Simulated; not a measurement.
A plane-wave DFT run (scalar-relativistic PAW potentials unless the input names others): input and command.

```yaml
crystal:
  lattice:
    - [0.0, 2.1939905873, 1.4260938818]
    - [2.1939905873, 0.0, 1.4260938818]
    - [2.1939905873, 2.1939905873, 0.0]
  atoms:
    - { symbol: Si, position: [0.0, 0.0, 0.0] }
basis:
  ecutwfc: 420
kpoints:
  mp_grid: { grid: [30, 30, 30] }
hamiltonian:
  xc: pbe
  dispersion: d3bj
  pseudopotentials: { kind: nc }
scf:
  occupations: { method: gaussian, width: 0.15 }
  max_iter: 60
output:
  forces: true
  eigenvalues: true
  stress: true
magnetization:
  spin_polarized: true
  spin_orbit: true
```

```bash
dft run input.yaml --threads 1 --pin off --max-ram 2560MiB --backend cpu --events-out ev --progress --plain --runs-dir out
```

Question: What is wrong with this input?

Answer: The program refuses it, because of spin-orbit coupling on scalar files and without noncollinear: true (magnetization: not typed → {"spin_polarized": true, "spin_orbit": true}; hamiltonian.pseudopotentials: not typed → {"kind": "nc"}). Without those keys it is accepted.

Abridged log:
```
Error: 2 input errors — fix all and re-run
  1. inconsistent input (magnetization.spin_orbit, magnetization.noncollinear): true requires noncollinear: true — spin–orbit coupling acts on 2-spinor wavefunctions; set both flags
  2. inconsistent input (magnetization.spin_orbit, hamiltonian.pseudopotentials.kind): true requires a fully-relativistic hamiltonian.pseudopotentials.kind (nc_fr or paw_fr), or kind: all_electron without datasets and paw, which then solves Dirac's equation on LAPW. paw_fr resolves this project's PAW files (source: dft) by j as it reads them
```